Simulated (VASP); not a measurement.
# GaAs (P6_3mc) in VASP: single point with HSE06

Aim: the single point of GaAs with HSE06.

Everything below comes from runs of VASP 6.6.1. Logs are shortened: lines on timing, memory, paths and dates and some standing lists are left out, and cuts for length are marked.

### Step 1. The structure

The structure is hexagonal, space group P6_3mc (No. 186). The conventional cell has a = 3.991 Å, b = 3.991 Å, c = 6.580 Å, α = 90.00°, β = 90.00°, γ = 120.00°. Ga (site symmetry 3m) is surrounded by 4 As at 2.45 to 2.46 Å. As (site symmetry 3m) is surrounded by 4 Ga at 2.45 to 2.46 Å.

Measurements of this composition are mostly on another form, of space group No. 216.

### Step 2. Single point, HSE06

POSCAR reads:

```
GaAs
1.0
    3.9908800000      0.0000000000      0.0000000000
   -1.9954400000      3.4562000000      0.0000000000
    0.0000000000      0.0000000000      6.5797500000
Ga As
2 2
Direct
    0.3333300000      0.6666700000      0.0000100000
    0.6666700000      0.3333300000      0.5000100000
    0.3333300000      0.6666700000      0.3739900000
    0.6666700000      0.3333300000      0.8739900000
```

INCAR.step1 reads:

```
SYSTEM = GaAs
PREC = Accurate
ENCUT = 520
EDIFF = 1E-5
ISMEAR = 0
SIGMA = 0.02
LREAL = .False.
LASPH = .True.
NELM = 100
ALGO = Normal
ISIF = 2
LWAVE = .True.
LCHARG = .False.
GGA = PE
```

INCAR.step2 reads:

```
SYSTEM = GaAs
PREC = Accurate
ENCUT = 520
EDIFF = 1E-6
ISMEAR = 0
SIGMA = 0.02
LREAL = .False.
LASPH = .True.
NELM = 100
ALGO = Normal
ISIF = 2
LWAVE = .False.
LCHARG = .False.
GGA = PE
LHFCALC = .True.
HFSCREEN = 0.2
PRECFOCK = Fast
ISTART = 1
```

KPOINTS reads:

```
Automatic mesh
0
Gamma
  6 6 4
  0 0 0
```

Potentials or basis: VASP PAW PBE potentials, release 64 (Ga_d, As).

The run is started by

```
cat potpaw_PBE.64/Ga_d/POTCAR potpaw_PBE.64/As/POTCAR > POTCAR
cp INCAR.step1 INCAR
mpirun -np 1 vasp_std > vasp.out
cp INCAR.step2 INCAR
mpirun -np 1 vasp_std > vasp.out
```

OUTCAR:

```text
SYSTEM = GaAs
   PREC = Accurate
   ENCUT = 520
   EDIFF = 1E-6
   ISMEAR = 0
   LREAL = .False.
   LASPH = .True.
   NELM = 100
   ISIF = 2
   GGA = PE
   LHFCALC = .True.
   HFSCREEN = 0.2
   PRECFOCK = Fast
   ISTART = 1

 ion  position               nearest neighbor table
   1  0.333  0.667  0.000-   4 2.45   4 2.45   4 2.45   3 2.46
   2  0.667  0.333  0.500-   3 2.45   3 2.45   3 2.45   4 2.46
   3  0.333  0.667  0.374-   2 2.45   2 2.45   2 2.45   1 2.46
   4  0.667  0.333  0.874-   1 2.45   1 2.45   1 2.45   2 2.46

  LATTYP: Found a hexagonal cell.
 ALAT       =     3.9908800000
 C/A-ratio  =     1.6486965281

  Lattice vectors:

 A1 = (   3.9908800000,   0.0000000000,   0.0000000000)
 A2 = (  -1.9954400000,   3.4562000000,   0.0000000000)
 A3 = (   0.0000000000,   0.0000000000,   6.5797500000)

Analysis of symmetry for initial positions (statically):
=====================================================================
 Subroutine PRICEL returns:
 Original cell was already a primitive cell.

 Routine SETGRP: Setting up the symmetry group for a
 hexagonal supercell.

 Subroutine GETGRP returns: Found  4 space group operations
 (whereof  2 operations were pure point group operations)
 out of a pool of 24 trial point group operations.

The static configuration has the point symmetry C_1h.
 The point group associated with its full space group is C_2v.

Analysis of symmetry for dynamics (positions and initial velocities):
=====================================================================
 Subroutine PRICEL returns:
 Original cell was already a primitive cell.

 Routine SETGRP: Setting up the symmetry group for a
 hexagonal supercell.

 Subroutine GETGRP returns: Found  4 space group operations
 (whereof  2 operations were pure point group operations)
 out of a pool of 24 trial point group operations.

The dynamic configuration has the point symmetry C_1h.
 The point group associated with its full space group is C_2v.

 Subroutine INISYM returns: Found  4 space group operations
 (whereof  2 operations are pure point group operations),
 and found     1 'primitive' translations

----------------------------------------------------------------------------------------

                                     Primitive cell

  volume of cell :      90.7563

  direct lattice vectors                    reciprocal lattice vectors
     3.990880000  0.000000000  0.000000000     0.250571303  0.144667554  0.000000000
    -1.995440000  3.456200000  0.000000000     0.000000000  0.289335108  0.000000000
     0.000000000  0.000000000  6.579750000     0.000000000  0.000000000  0.151981458

  length of vectors
     3.990880000  3.990877001  6.579750000     0.289334890  0.289335108  0.151981458

  position of ions in fractional coordinates (direct lattice)
     0.333330000  0.666670000  0.000010000
     0.666670000  0.333330000  0.500010000
     0.333330000  0.666670000  0.373990000
     0.666670000  0.333330000  0.873990000

  ion indices of the primitive-cell ions
   primitive index   ion index
                 1           1
                 2           2
                 3           3
                 4           4

----------------------------------------------------------------------------------------

 KPOINTS: Automatic mesh

Automatic generation of k-mesh.
 Grid dimensions read from file:
 generate k-points for:    6    6    4

 Generating k-lattice:

  Cartesian coordinates                     Fractional coordinates (reciprocal lattice)
     0.041761884  0.024111259  0.000000000     0.166666667  0.000000000  0.000000000
     0.000000000  0.048222518  0.000000000     0.000000000  0.166666667  0.000000000
     0.000000000  0.000000000  0.037995365     0.000000000  0.000000000  0.250000000

  Length of vectors
     0.048222482  0.048222518  0.037995365

  Shift w.r.t. Gamma in fractional coordinates (k-lattice)
     0.000000000  0.000000000  0.000000000

 Subroutine IBZKPT returns following result:
 ===========================================

 Found     39 irreducible k-points:

 Following reciprocal coordinates:
            Coordinates               Weight
  0.000000  0.000000  0.000000      1.000000
  0.166667  0.000000  0.000000      4.000000
 -0.166667  0.166667  0.000000      2.000000
  0.333333  0.000000  0.000000      4.000000
 -0.333333  0.333333  0.000000      2.000000
  0.500000  0.000000  0.000000      2.000000
[... 16 lines left out ...]
  0.333333  0.166667  0.250000      8.000000
 -0.166667  0.500000  0.250000      8.000000
 [... further k-points ...]
   k-points           NKPTS =     39   k-points in BZ     NKDIM =    144   number of bands    NBANDS=     22
   number of dos      NEDOS =    301   number of ions     NIONS =      4
   total plane-waves  NPLWV =  45000
   dimension x,y,z NGX =    30 NGY =   30 NGZ =   50
   dimension x,y,z NGXF=    60 NGYF=   60 NGZF=  100
   ions per type =               2   2
   NGX,Y,Z   is equivalent  to a cutoff of  12.50, 12.50, 12.63 a.u.
   NGXF,Y,Z  is equivalent  to a cutoff of  24.99, 24.99, 25.27 a.u.
 SYSTEM =  GaAs
   PREC   = accura    normal or accurate (medium, high low for compatibility)
   ISTART =      1    job   : 0-new  1-cont  2-samecut
   ICHARG =      0    charge: 1-file 2-atom 10-const
   ISPIN  =      1    spin polarized calculation?
   LNONCOLLINEAR =      F non collinear calculations
   LSORBIT =      F    spin-orbit coupling
   LASPH  =      T    aspherical Exc in radial PAW
   ENCUT  =  520.0 eV  38.22 Ry    6.18 a.u.   7.42  7.42 12.23*2*pi/ulx,y,z
   NELM   =    100;   NELMIN=  2; NELMDL=  0     # of ELM steps
   EDIFF  = 0.1E-05   stopping-criterion for ELM
   LREAL  =      F    real-space projection
   EDIFFG = 0.1E-04   stopping-criterion for IOM
   NSW    =      0    number of steps for IOM
   IBRION =     -1    ionic relax: 0-MD 1-quasi-New 2-CG
   NFREE  =      0    steps in history (QN), initial steepest desc. (CG)
   ISIF   =      2    stress and relaxation
   ISYM   =      3    0-nonsym 1-usesym 2-fastsym
   POTIM  = 0.5000    time-step for ionic-motion
   TEBEG  =    0.0;   TEEND  =   0.0 temperature during run
   PSTRESS=    0.0 pullay stress
   NELECT =      36.0000    total number of electrons
   NUPDOWN=      -1.0000    fix difference up-down
   EMIN   =  10.00;   EMAX   =-10.00  energy-range for DOS
   EFERMI =   0.00;   METHOD = LEGACY
   ISMEAR =     0;   SIGMA  =   0.02  broadening in eV -4-tet -1-fermi 0-gaus
   EFERMI_NEDOS =   21; number of points for ismear=-14 and -15
   IALGO  =     38    algorithm
   IMIX   =      1    mixing-type and parameters
     AMIX     =   0.40;   BMIX     =  1.00
     AMIX_MAG =   1.60;   BMIX_MAG =  1.00
  volume/ion in A,a.u.               =      22.69       153.11
  Fermi-wavevector in a.u.,A,eV,Ry     =   1.202864  2.273084 19.686037  1.446883
  Thomas-Fermi vector in A             =   2.338634
   LORBIT       =      0    0 simple, 1 ext, 2 COOP (PROOUT), +10 PAW based schemes
   GGA     = PE    functional components
   LHFCALC =     T    Hartree Fock is set to
   PRECFOCK=fast      Normal, Fast or Accurate (Low or Medium for compatibility)
   ENCUT4O =  -1.0   cutoff for four orbital integrals eV
   NKREDX  =     1    reduce k-point grid by
   NKREDY  =     1    reduce k-point grid by
   NKREDZ  =     1    reduce k-point grid by
   AEXX    =    0.2500 exact exchange contribution
   HFSCREEN=    0.2000 screening length (either q_TF or 0.3 A-1)
   HFSCREENC=   0.2000 screening length for correlation (either q_TF or 0.3 A-1)
   ENCUTFOCK=  -1.0 apply spherical cutoff to Coloumb kernel
   IVDW    =     0    specifies the selected vdW correction
   LEPSILON=     F    determine dielectric tensor
   LRPA    =     F    only Hartree local field effects (RPA)
 non-spin polarized calculation
 Gauss-broadening in eV      SIGMA  =   0.02
  energy-cutoff  :      520.00
  volume of cell :       90.76
 maximum number of plane-waves:      2472
 NGX is ok and might be reduce to    30
  NGX = 16; NGY = 16; NGZ = 28

 number of electron      35.9999965 magnetization

 Free energy of the ion-electron system (eV)
  ---------------------------------------------------
  ext. energy  EPLUGINS =         0.00000000
  ---------------------------------------------------
  free energy    TOTEN  =       -19.72964717 eV

  energy without entropy =      -19.72964717  energy(sigma->0) =      -19.72964717

 E-fermi :   3.6507     XC(G=0):  -7.9347

 val. band max:        3.5681487354   @ k =   0.0000   0.0000   0.0000
 cond. band min:       4.9567456791   @ k =   0.0000   0.0000   0.0000
 fundamental gap:      1.3885969437
 Fermi energy:         3.6507275535

 k-point     1 :       0.0000    0.0000    0.0000
  band No.  band energies     occupation
      1     -13.9697      2.00000
      2     -13.9177      2.00000
      3     -13.9141      2.00000
      4     -13.9141      2.00000
      5     -13.9024      2.00000
      6     -13.9024      2.00000
[... 14 lines left out ...]
     21       7.8488      0.00000
     22       7.8490      0.00000

 k-point     2 :       0.1667    0.0000    0.0000
  band No.  band energies     occupation
      1     -13.9771      2.00000
      2     -13.9292      2.00000
      3     -13.9123      2.00000
      4     -13.9089      2.00000
      5     -13.8959      2.00000
      6     -13.8956      2.00000
[... 14 lines left out ...]
     21       8.0333      0.00000
     22       8.4819      0.00000

 k-point     3 :      -0.1667    0.1667    0.0000
  band No.  band energies     occupation
      1     -13.9771      2.00000
      2     -13.9292      2.00000
      3     -13.9123      2.00000
      4     -13.9089      2.00000
      5     -13.8959      2.00000
      6     -13.8956      2.00000
[... 14 lines left out ...]
     21       8.0332      0.00000
     22       8.4820      0.00000
[... 476 lines left out ...]
 k-point    23 :       0.3333    0.1667    0.2500
  band No.  band energies     occupation
      1     -13.9883      2.00000
      2     -13.9737      2.00000
      3     -13.8975      2.00000
      4     -13.8942      2.00000
      5     -13.8837      2.00000
      6     -13.8820      2.00000
[... 14 lines left out ...]
     21       8.0267      0.00000
     22       8.7287      0.00000

 k-point    24 :      -0.1667    0.5000    0.2500
  band No.  band energies     occupation
      1     -13.9883      2.00000
      2     -13.9737      2.00000
      3     -13.8975      2.00000
      4     -13.8942      2.00000
      5     -13.8837      2.00000
      6     -13.8820      2.00000
[... 14 lines left out ...]
     21       8.0267      0.00000
     22       8.7286      0.00000

 [... further k-points ...]

------------------------ aborting loop because EDIFF is reached ----------------------------------------

  FORCE on cell =-STRESS in cart. coord.  units (eV):
  Direction    XX          YY          ZZ          XY          YZ          ZX
  --------------------------------------------------------------------------------------
  -------------------------------------------------------------------------------------
  Total        0.4172898      0.4107475      0.2718306     -0.0056651      0.0000000      0.0000000
  in kB        7.3666727      7.2511774      4.7987928     -0.1000092      0.0000000      0.0000000
  external PRESSURE =       6.4722143 kB  Pullay stress =       0.0000000 kB

 VOLUME and BASIS-vectors are now :
 -----------------------------------------------------------------------------
  energy-cutoff  :      520.00
  volume of cell :       90.76
      direct lattice vectors                 reciprocal lattice vectors
     3.990880000  0.000000000  0.000000000     0.250571303  0.144667554  0.000000000
    -1.995440000  3.456200000  0.000000000     0.000000000  0.289335108  0.000000000
     0.000000000  0.000000000  6.579750000     0.000000000  0.000000000  0.151981458

 POSITION                                       TOTAL-FORCE (eV/Angst)
 -----------------------------------------------------------------------------------
     -0.00002      2.30414      0.00007         0.000365     -0.000211      0.001102
      1.99546      1.15206      3.28994        -0.000365      0.000211      0.001102
     -0.00002      2.30414      2.46076         0.000382     -0.000221     -0.001102
      1.99546      1.15206      5.75064        -0.000382      0.000221     -0.001102
 -----------------------------------------------------------------------------------
    total drift:                               -0.000000     -0.000000      0.000025

  FREE ENERGIE OF THE ION-ELECTRON SYSTEM (eV)
  ---------------------------------------------------
  free  energy   TOTEN  =       -19.7296471651 eV

  energy  without entropy=      -19.7296471651  energy(sigma->0) =      -19.72964717
```

Wall time 90 min (1 thread of Intel Xeon 6975P-C (Granite Rapids), shared host); peak memory 0.38 GiB.

Results:

| Quantity | Value |
| --- | --- |
| Free energy | -19.7296 eV |
| Pressure | 0.6 GPa |
| Band gap on the k mesh | 1.39 eV, direct |

Caveat: the PAW data sets were made with another functional, which shifts forces and pressure a little. A k mesh can miss the band edges.
